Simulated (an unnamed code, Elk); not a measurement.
Co: levels along high-symmetry lines

```xyz
2
Lattice="2.5190 0.0000 0.0000 -1.2595 2.1815 0.0000 0.0000 0.0000 4.0910" Properties=species:S:1:pos:R:3 pbc="T T T"
Co    0.0000    1.4543    1.0228
Co    1.2595    0.7272    3.0682
```

Atoms are numbered in the order listed.

The cell comes from COD entry 9011615, which wasn't checked; take it as a given geometry. It differs from other determinations.

Runs of this kind can end on a higher state of the open shell or of the magnetic order, so this needn't be the ground state of the method.

All numbers below come from DFT, PBE, all-electron APW+lo, Dirac cores, scalar-relativistic bands with second-variational spin-orbit coupling in Elk 11.2.3 with local patches.

Sampling and basis: a Γ-centred 15×15×8 k mesh, Fermi–Dirac smearing of 0.0544 eV, R·Kmax = 8 on the mean sphere radius, lmax = 10, spin-polarised from start moments Co1 up, Co2 up, magnetisation along z, ending with a spin moment of 3.29 μB in the cell; the unnamed code's LAPW agrees with Elk's plain run of this crystal in finding no gap and within 0.2 μB a magnetic atom in the moment (where the two part, Elk's levels and gaps are left out); second-variational spin–orbit splittings of p shells run somewhat low.

Points in fractions of the reciprocal vectors of this cell: Γ (0, 0, 0), M (0.5, 0, 0), K (0.333, 0.333, 0), A (0, 0, 0.5), L (0.5, 0, 0.5), H (0.333, 0.333, 0.5). The path joins them by straight lines in the order Γ–M–K–Γ–A–L–H–A–L; legs that retrace an earlier one aren't tabulated. Energies are in eV from the Fermi level.

**Question.** Is there a gap?

**Answer.** none: bands cross the Fermi level, a metal.

**Question.** List the levels between -14 and 8 eV at the symmetry points.

**Answer.** 
Γ: -8.83, -8.81, -5.04, -4.08, -2.63, -2.60, -2.48, -2.34, -2.19, -1.97, -1.89, -1.00, -0.94, -0.93, -0.82, -0.80, -0.61, -0.47, -0.26, -0.22, -0.15, -0.07, 1.00, 1.08, 5.92, 6.97
M: -4.66, -4.63, -4.35, -3.77, -3.41, -3.10, -2.70, -2.50, -2.50, -2.19, -1.82, -1.03, -0.97, -0.72, -0.67, -0.60, -0.59, 1.17, 1.18, 1.30, 1.33, 2.45, 3.09, 4.11
K: -4.19, -3.86, -3.82, -3.57, -2.86, -2.84, -2.79, -2.76, -2.73, -2.55, -1.93, -1.33, -1.26, -1.00, -0.93, -0.88, -0.29, 0.86, 0.92, 1.04, 4.29, 5.02, 5.04, 5.09, 5.81, 5.82
A: -6.65 (×2), -6.55 (×2), -2.89 (×2), -2.68 (×2), -2.56 (×2), -1.50 (×2), -1.19 (×2), -1.18 (×2), -0.97 (×2), -0.89 (×2), 0.70 (×2), 0.74 (×2)
L: -4.87 (×2), -3.83 (×2), -3.68 (×2), -2.27 (×2), -1.80 (×2), -1.10 (×2), -0.65 (×2), -0.01 (×2), 0.23 (×2), 1.27 (×2), 1.46 (×2), 2.11 (×2), 6.89 (×2), 7.83 (×2)
H: -3.79, -3.74, -3.66, -3.60, -2.95, -2.85, -2.49, -2.45, -2.42, -2.39, -1.94, -1.85, -1.69, -1.63, -0.83, -0.80, -0.20, -0.09, 1.05, 1.08, 5.44, 5.47, 6.11 (×2), 7.01, 7.05, 7.76, 7.77

Wall time with 2 atoms in the input: unnamed code, 1.7 min on one thread (processor not recorded). Time covers all that its run computed. The unnamed code was a development build.
